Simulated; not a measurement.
Mn3Si:

```xyz
4
Lattice="0.0000 2.8610 2.8610 2.8610 0.0000 2.8610 2.8610 2.8610 0.0000" Properties=species:S:1:pos:R:3 pbc="T T T"
Mn    4.2915    4.2915    4.2915
Mn    1.4305    1.4305    1.4305
Mn    2.8610    2.8610    2.8610
Si    0.0000    0.0000    0.0000
```

| Quantity | Value |
| --- | --- |
| Program | unnamed code |
| Task | relaxation of cell and atoms |
| Functional | PBE |
| Dispersion | D4 |
| Potentials or basis | built-in PAW |
| Cutoff | 420 eV (not typed: the program's choice for these potentials) |
| k mesh | 8 × 8 × 8 |
| Occupations | fermi-dirac, width 0.05 eV |
| Spin | collinear spin, ferromagnetic start |
| Starting moments | [4.0, 4.0, 4.0, 0.0] μB |

At the start: volume 11.71 Å³/atom.

How do energy, volume and symmetry change on relaxing?

It ends after 5 steps and the volume is 10.92 Å³/atom (-6.8 %); space group Fm-3m (No. 225, to 0.05 Å); moment 1.03 μB per cell.

Step by step:
```csv
step,energy change (eV),largest force (eV/Å),volume (Å³)
1,0.0000,0.0000,46.84
2,-0.1263,0.0000,44.70
3,-0.1428,0.0000,43.55
4,-0.1430,0.0000,43.67
5,-0.1419,0.0000,43.67
```

Final structure:
```
CELL_PARAMETERS angstrom
0.00000 2.79503 2.79503
2.79503 0.00000 2.79503
2.79503 2.79503 0.00000
ATOMIC_POSITIONS crystal
Mn 0.75000 0.75000 0.75000
Mn 0.25000 0.25000 0.25000
Mn 0.50000 0.50000 0.50000
Si 0.00000 0.00000 0.00000
```

Caveat: the plane-wave basis is chosen anew once the cell has moved, so the energies of steps on either side of that aren't comparable; pairwise dispersion overbinds metals, which lowers pressure and volume; the starting moments weren't kept.

The PBE+D4 cell relaxation behind this (4 atoms in its input) took 15 s of wall time on 2 threads of Intel Xeon Platinum 8375C (Ice Lake), with a peak memory of 0.47 GiB. The command was `dft run input.yaml --threads 2 --pin off --max-ram 5632MiB --backend cpu --events-out ev --progress --plain --runs-dir out`. The host was shared, so the time is rough. The program was a development build.
